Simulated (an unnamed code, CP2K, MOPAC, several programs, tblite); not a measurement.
Energy against volume for an 8-atom cell of InGaCu2Te4 (I-4) from a materials database, at fixed shape and fractional coordinates, computed by several methods (PBE and r2SCAN, where shown, with plane waves in the unnamed code); the cell shown is that of r2SCAN. With free coordinates or axes held, a curve is too stiff, and on another method's shape its minimum isn't the method's own volume. The symmetry is I-4 (No. 82, tetragonal); conventional cell a = 6.131 Å, c = 12.269 Å, 28.82 Å³ an atom. In has 4 Te at 2.81 Å; Ga has 4 Te at 2.66 Å; Cu has 4 Te at 2.59 Å; Cu has 4 Te at 2.57 Å; Te has 2 Cu at 2.57–2.59 Å and 1 Ga at 2.66 Å and 1 In at 2.81 Å. No spin polarisation and no zero-point or thermal motion. Energies count from each curve's lowest point; fits are third-order Birch-Murnaghan.

```
CELL_PARAMETERS angstrom
-3.06539 3.06539 6.13467
3.06539 -3.06539 6.13467
3.06539 3.06539 -6.13467
ATOMIC_POSITIONS crystal
In 0.50000 0.50000 0.00000
Ga 0.75000 0.25000 0.50000
Cu 0.25000 0.75000 0.50000
Cu 0.00000 0.00000 0.00000
Te 0.63237 0.64228 0.53441
Te 0.10787 0.09797 0.46559
Te 0.90203 0.36763 0.00991
Te 0.35772 0.89213 0.99009
```

Q: PM7 (MOPAC), on the shape of the cell shown, as a cluster of 64 atoms at the zone centre, gives
```
V (Å³/atom)  E (meV/atom)
     25.364        753.01
     27.093        318.13
     28.823         88.08
     30.552          0.00
     32.281         11.88
```
What equilibrium volume and bulk modulus follow?

A: V₀ = 31.15 Å³ an atom and B₀ = 145 GPa.

GFN2-xTB (tblite), on the shape of the cell shown, as a cluster of 64 atoms at the zone centre:

| V (Å³/atom) | E (meV/atom) |
| --- | --- |
| 25.364 | 202.49 |
| 27.093 | 83.47 |
| 28.823 | 21.35 |
| 30.552 | 0.00 |
| 32.281 | 8.68 |

V₀ = 30.84 Å³ an atom and B₀ = 46 GPa.

PBE/DZVP (CP2K), on the shape of the cell shown:
```tsv
V (Å³/atom)	E (meV/atom)
25.364	161.07
27.093	59.39
28.823	11.88
30.552	0.00
32.281	14.27
```
V₀ = 30.36 Å³ an atom and B₀ = 42 GPa.

Q: r2SCAN, on the shape of its own relaxed cell, gives
```tsv
V (Å³/atom)	E (meV/atom)
27.093	18.88
27.958	4.40
28.823	0.00
29.687	4.04
30.552	15.17
```
What equilibrium volume and bulk modulus follow?

A: V₀ = 28.82 Å³ an atom and B₀ = 52 GPa.

light PBE (260 eV, its own mesh), on the shape of the cell shown:
```csv
V (Å³/atom),E (meV/atom)
26.517,48.25
27.670,27.96
28.823,0.00
29.975,10.93
31.128,17.64
32.281,7.73
```
The points scatter about a smooth fit, as a low cutoff and a light mesh can make them, so no fit is quoted.

Wall-clock times, where recorded: PBE single point in the unnamed code (6 runs, 8 atoms), 1.7 to 4.8 s each on 2 threads; r2SCAN single point in the unnamed code (5 runs, 8 atoms), 74 to 87 s each on 2 threads. They ran on Arm Neoverse V2. The hosts were shared with other jobs. The unnamed code was a development build.
